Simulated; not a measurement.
Point defect: Cu interstitial in ZnO

Computed with DFT PBE, scalar-relativistic, plane waves, PAW. (420 eV cutoff, 2×2×2 k-mesh, Gaussian smearing of 0.01 eV, collinear spin)

Host crystal, relaxed:

```cif
data_structure
_symmetry_space_group_name_H-M 'P 1'
_symmetry_Int_Tables_number 1
_cell_length_a 5.6085
_cell_length_b 5.6085
_cell_length_c 3.2791
_cell_angle_alpha 90.000
_cell_angle_beta 90.000
_cell_angle_gamma 90.000
_cell_volume 103.14
loop_
_atom_site_label
_atom_site_type_symbol
_atom_site_fract_x
_atom_site_fract_y
_atom_site_fract_z
_atom_site_occupancy
Zn1 Zn 0.18168 0.18168 0.50000 1
Zn2 Zn 0.81832 0.81832 0.50000 1
Zn3 Zn 0.68168 0.31832 0.00000 1
Zn4 Zn 0.31832 0.68168 0.00000 1
O1 O 0.81843 0.18157 0.50000 1
O2 O 0.18157 0.81843 0.50000 1
O3 O 0.68157 0.68157 0.00000 1
O4 O 0.31843 0.31843 0.00000 1
```

Supercell of 32 atoms, rows in host cell vectors: -1 -1 0; -1 1 0; 1 0 -2. Atoms relax at the host's cell, keeping the symmetry that the supercell leaves at the site. The cell is small, so energies carry finite-size errors of tenths of an eV. The host's Kohn–Sham gap is 0.76 eV. Atoms are taken from and returned to the elements' standard states. Charged cells are corrected for image charges with the computed static dielectric tensor (mean 10.2) and aligned with the host's potential at far atoms (alignment terms reach 0.46 eV; the program doubts the alignment in some charges, where it is up to 0.46 eV). No band-filling term is added, and the Fermi level counts from the host's valence band top.

Starting moments were lost in some runs.

Defect: Cu interstitial set at (0.000, 0.500, 0.250) of the host cell. Before relaxation its nearest neighbours are 4 Zn at 2.21 Å, 4 O at 2.21 Å.

```json
{"charge": "+1", "E_f at the valence band top (eV)": "1.07", "over the neutral state (eV)": "-1.85", "moment (μB)": "0.25", "largest move (Å)": "0.32", "atoms near the site": "4 O at 2.14 Å, 4 Zn at 2.50 Å"}
{"charge": "0", "E_f at the valence band top (eV)": "2.92", "over the neutral state (eV)": "0.00", "moment (μB)": "0.25", "largest move (Å)": "0.25", "atoms near the site": "4 O at 2.20 Å, 4 Zn at 2.45 Å"}
```

Among the charges computed the stable one is +1 at the valence band top and stays so across the gap. In charge 0 the extra carrier would gain by moving to a band edge of the host, so it isn't bound in the gap. In charge +1, 0 the cell has partly filled bands: a level of the defect may be part filled, the carrier may sit in the host's bands, or levels may cross between the k points, so transitions that involve it are doubtful. Other sites of the defect weren't tried. Fractional moments come from partly filled bands of the small cell.

Run times: 6 of the runs behind this took 5.4 to 58 s of wall time each (median 25 s), on 1 to 4 threads of Intel Xeon 6975P-C (Granite Rapids) or Intel Xeon Platinum 8259CL (Skylake/Cascade Lake), where recorded. For example: PBE single point (32 atoms), 5.8 s on 4 threads; PBE relaxation (2 runs, 33 atoms), 55 to 58 s each on 4 threads. Launch command of the longest: `dft run input.yaml --threads 4 --pin off --max-ram 10240MiB --backend cpu --events-out ev --progress --plain --runs-dir out`. This isn't a like-for-like benchmark. Some machines were shared, and the program was a development build.
